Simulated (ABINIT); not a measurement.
ZrO2:

```
Zr O
1.0
     0.00000    2.54507    2.54507
     2.54507    0.00000    2.54507
     2.54507    2.54507    0.00000
Zr O
1 2
Direct
  0.00000 0.00000 0.00000
  0.75000 0.75000 0.75000
  0.25000 0.25000 0.25000
```

Measurements of this composition are mostly on another form, of space group No. 14.

Program: ABINIT 10.8.3 (patched build). Alike in all runs: no spin polarisation; cell as given; smearing fermi-dirac 0.05 eV.

Order these runs on this cell by their pressure, lowest first.
A. level PBE; potentials or basis JTH PAW PBE v2.0; k mesh 9 × 9 × 9; cutoff (eV) 626; fine-grid cutoff 1224.51 eV; mesh quality not flagged
B. level LDA; potentials or basis JTH PAW LDA v2.0; k mesh 4 × 4 × 4; cutoff (eV) 626; fine-grid cutoff 1224.51 eV; mesh quality coarse
C. level r2SCAN; potentials or basis JTH PAW PBE v2.0; k mesh 7 × 7 × 7; cutoff (eV) 762; fine-grid cutoff 1360.57 eV; mesh quality not flagged
D. level BLYP; potentials or basis JTH PAW PBE v2.0; k mesh 9 × 9 × 9; cutoff (eV) 626; fine-grid cutoff 1224.51 eV; mesh quality not flagged

B (-10.1 GPa), C (-1.2 GPa), A (3.1 GPa), D (10.2 GPa).

Caveats: some runs use coarse meshes; the PAW data sets were made with another functional, which shifts forces and pressure a little (some runs).

Wall time of the runs with 3 atoms in the input: LDA single point, 4.7 s; PBE band structure, 60 s; BLYP band structure, 64 s; r2SCAN single point, 68 s. They ran on one thread of Arm Neoverse V2. Launch command: `abinit run.abi > log 2>&1`. Each time covers all that its run computed. The hosts were shared with other jobs.
